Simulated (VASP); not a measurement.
Input of a VASP 6.6.1 run:

INCAR

```
SYSTEM = P2W
PREC = Accurate
ENCUT = 520
EDIFF = 1E-6
ISMEAR = 0
SIGMA = 0.15
LREAL = .False.
LASPH = .True.
NELM = 100
ALGO = Normal
ISIF = 2
LWAVE = .False.
LCHARG = .True.
GGA = PE
LELF = .True.
LVHAR = .True.
NBANDS = 33
```

File KPOINTS:

```
Automatic mesh
0
Gamma
  6 6 4
  0 0 0
```

File POSCAR:

```
P2W
1.0
    1.6080850206     -5.6583369212      0.0000000000
    1.6080850206      5.6583369212      0.0000000000
    0.0000000000      0.0000000000      5.0513860112
P W
4 2
Direct
    0.5696145756      0.4303854244      0.3828106233
    0.4303854244      0.5696145756      0.8828106233
    0.7017865952      0.2982134048      0.7000215162
    0.2982134048      0.7017865952      0.2000215162
    0.9067326770      0.0932673230      0.4793093577
    0.0932673230      0.9067326770     -0.0206906423
```

Potentials or basis: VASP PAW PBE potentials, release 64 (P, W_sv).

The run is started by

```bash
$ cat potpaw_PBE.64/P/POTCAR potpaw_PBE.64/W_sv/POTCAR > POTCAR
$ mpirun -np 1 vasp_std > vasp.out
```

Estimate the pressure.

-4.6 GPa.

Predict the largest force.

1.424 eV/Å.

Predict the band gap on the k mesh.

none (metal or under the smearing width).

Forces in eV/Å, atoms in the order of the input:
```
P    0.000  0.026 -0.630
P    0.000 -0.026 -0.630
P    0.000 -0.207 -0.780
P    0.000  0.207 -0.780
W    0.000 -0.202  1.410
W    0.000  0.202  1.410
```

Caveat: forces of over 1 eV/Å show positions far from the minimum, so gaps and moduli don't describe the material at rest. Spin-orbit coupling is left out, which matters for the levels of W.

The PBE single point behind this (6 atoms in its input) took 3.1 min (wall time) on one MPI rank of AMD EPYC 7R43 (Zen 3). The host was shared with other jobs, which can slow a run.
